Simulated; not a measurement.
# Molecular dynamics of LiAlSiO$_{4}$

The input (input.yaml):

```yaml
accuracy: low
crystal:
  lattice:
    - [5.40423, 0.0, 0.0]
    - [-2.702115, 4.6802, 0.0]
    - [0.0, 0.0, 11.205548]
  atoms:
    - { symbol: Li, position: [0.0, 0.0, 0.5] }
    - { symbol: Li, position: [0.0, 0.0, 0.8333333] }
    - { symbol: Li, position: [0.0, 0.0, 0.1666667] }
    - { symbol: Al, position: [0.5, 0.0, 0.5] }
    - { symbol: Al, position: [0.5, 0.5, 0.8333333] }
    - { symbol: Al, position: [0.0, 0.5, 0.1666667] }
    - { symbol: Si, position: [0.5, 0.5, 0.3333333] }
    - { symbol: Si, position: [0.0, 0.5, 0.6666667] }
    - { symbol: Si, position: [0.5, 0.0, 0.0] }
    - { symbol: O, position: [0.185513, 0.399821, 0.7511197] }
    - { symbol: O, position: [0.785692, 0.185513, 0.084453] }
    - { symbol: O, position: [0.785692, 0.600179, 0.2488803] }
    - { symbol: O, position: [0.214308, 0.814487, 0.084453] }
    - { symbol: O, position: [0.600179, 0.814487, 0.915547] }
    - { symbol: O, position: [0.600179, 0.785692, 0.4177863] }
    - { symbol: O, position: [0.399821, 0.214308, 0.4177863] }
    - { symbol: O, position: [0.185513, 0.785692, 0.5822137] }
    - { symbol: O, position: [0.399821, 0.185513, 0.915547] }
    - { symbol: O, position: [0.814487, 0.600179, 0.7511197] }
    - { symbol: O, position: [0.214308, 0.399821, 0.2488803] }
    - { symbol: O, position: [0.814487, 0.214308, 0.5822137] }
basis:
  ecutwfc: 420.0
kpoints:
  mp_grid: { grid: [2, 2, 1] }
hamiltonian:
  xc: pbe
scf:
  occupations: { method: fermi_dirac, width: 0.05 }
  lower_state_search: "off"
md:
  timestep: 1.5
  n_steps: 80
  ensemble: nvt_nose_hoover
  temperature: 1200.0
  initial_velocities: maxwell_boltzmann
  seed: 10920
  nose_hoover: { tau: 50.0, chain_length: 5 }
```

Launched with:

```bash
$ dft run input.yaml --threads 1 --pin off --max-ram 3072MiB --backend cpu --events-out ev --progress --plain --runs-dir out
```

It starts from an unrelaxed structure (largest force component 0.17 eV/Å).

Output, in part (step lines):

```
md step     0: t =     0.00 fs  T =  1200.0 K  F+E_penalty+E_count = -10971.78464639 eV  E_kin = 3.102240 eV  conserved = -10968.68240642 eV  (8 SCF iters)
md step     1: t =     1.50 fs  T =  1179.9 K  F+E_penalty+E_count = -10971.73184130 eV  E_kin = 3.050177 eV  conserved = -10968.68167601 eV  (9 SCF iters)
md step     2: t =     3.00 fs  T =  1119.4 K  F+E_penalty+E_count = -10971.57360421 eV  E_kin = 2.893851 eV  conserved = -10968.67988714 eV  (9 SCF iters)
md step     3: t =     4.50 fs  T =  1029.5 K  F+E_penalty+E_count = -10971.33818052 eV  E_kin = 2.661371 eV  conserved = -10968.67740480 eV  (9 SCF iters)
md step     4: t =     6.00 fs  T =   925.1 K  F+E_penalty+E_count = -10971.06479087 eV  E_kin = 2.391697 eV  conserved = -10968.67475850 eV  (9 SCF iters)
md step     5: t =     7.50 fs  T =   822.4 K  F+E_penalty+E_count = -10970.79511340 eV  E_kin = 2.126104 eV  conserved = -10968.67255918 eV  (5 SCF iters)
md step     6: t =     9.00 fs  T =   734.5 K  F+E_penalty+E_count = -10970.56370897 eV  E_kin = 1.898760 eV  conserved = -10968.67131892 eV  (4 SCF iters)
md step     7: t =    10.50 fs  T =   668.8 K  F+E_penalty+E_count = -10970.39015345 eV  E_kin = 1.729098 eV  conserved = -10968.67124344 eV  (4 SCF iters)
[... lines left out ...]
md step    80: t =   120.00 fs  T =   992.2 K  F+E_penalty+E_count = -10969.36024293 eV  E_kin = 2.565063 eV  conserved = -10968.67204458 eV  (9 SCF iters)
```

The steps, from the saved trajectory:

| time (fs) | T (K) | potential energy less start (eV) | conserved less start (meV/atom) |
| --- | --- | --- | --- |
| 0.0 | 1200 | 0.000 | 0.00 |
| 3.0 | 1119 | 0.211 | 0.12 |
| 6.0 | 925 | 0.720 | 0.36 |
| 9.0 | 734 | 1.221 | 0.53 |
| 12.0 | 626 | 1.509 | 0.49 |
| 15.0 | 587 | 1.621 | 0.37 |
| 18.0 | 561 | 1.706 | 0.33 |
| 21.0 | 527 | 1.818 | 0.38 |
| 24.0 | 506 | 1.901 | 0.43 |
| 27.0 | 523 | 1.891 | 0.44 |
| 30.0 | 581 | 1.781 | 0.38 |
| 33.0 | 649 | 1.657 | 0.30 |
| 36.0 | 687 | 1.624 | 0.31 |
| 39.0 | 688 | 1.690 | 0.37 |
| 42.0 | 673 | 1.798 | 0.41 |
| 45.0 | 657 | 1.907 | 0.43 |
| 48.0 | 644 | 2.007 | 0.43 |
| 51.0 | 627 | 2.114 | 0.41 |
| 54.0 | 594 | 2.255 | 0.42 |
| 57.0 | 546 | 2.430 | 0.46 |
| 60.0 | 495 | 2.606 | 0.50 |
| 63.0 | 462 | 2.728 | 0.55 |
| 66.0 | 475 | 2.732 | 0.59 |
| 69.0 | 554 | 2.563 | 0.57 |
| 72.0 | 687 | 2.262 | 0.44 |
| 75.0 | 810 | 1.994 | 0.33 |
| 78.0 | 863 | 1.913 | 0.31 |
| 81.0 | 826 | 2.063 | 0.39 |
| 84.0 | 736 | 2.350 | 0.56 |
| 87.0 | 670 | 2.571 | 0.68 |
| 90.0 | 685 | 2.577 | 0.64 |
| 93.0 | 766 | 2.417 | 0.53 |
| 96.0 | 861 | 2.231 | 0.46 |
| 99.0 | 929 | 2.121 | 0.44 |
| 102.0 | 957 | 2.118 | 0.48 |
| 105.0 | 966 | 2.166 | 0.57 |
| 108.0 | 988 | 2.176 | 0.56 |
| 111.0 | 1022 | 2.156 | 0.53 |
| 114.0 | 1045 | 2.164 | 0.52 |
| 117.0 | 1041 | 2.238 | 0.50 |
| 120.0 | 992 | 2.424 | 0.49 |

The run went to its last step. The conserved energy stayed within 0.68 meV per atom of its start (net change 0.49 meV per atom), so the integration is sound. The mean temperature of the second half is 33 % below the set value. A run of 0.12 ps of so small a system gives no equilibrium averages. Limits of this set-up: coarse k mesh, low accuracy level.

Mean squared displacements from the first frame to the last, about the centre of mass: Li 0.51 Å², Al 0.02 Å², Si 0.02 Å², O 0.06 Å².

Last frame:

```xyz
21
Lattice="5.4042 0.0000 0.0000 -2.7021 4.6802 0.0000 0.0000 0.0000 11.2055" Properties=species:S:1:pos:R:3
Li -0.100 -0.038 6.244
Li -0.374 0.544 9.922
Li 0.125 0.126 2.425
Al 2.669 -0.220 5.594
Al 1.415 2.425 9.287
Al -1.361 2.379 1.789
Si 1.292 2.229 3.750
Si -1.373 2.276 7.328
Si 2.673 0.137 0.000
O 0.112 1.952 8.157
O 3.805 1.029 0.800
O 2.667 2.949 2.834
O -0.771 4.007 1.229
O 1.049 3.819 10.383
O 1.163 3.463 4.871
O 1.458 0.898 4.631
O -1.401 3.681 6.372
O 1.716 0.874 10.150
O 2.845 2.552 8.341
O 0.130 1.936 2.629
O 3.750 0.874 6.521
```

Run time: 6.5 min on 1 thread of Intel(R) Xeon(R) Platinum 8259CL CPU @ 2.50GHz (Skylake/Cascade Lake) (shared host), peak memory 0.63 GiB.
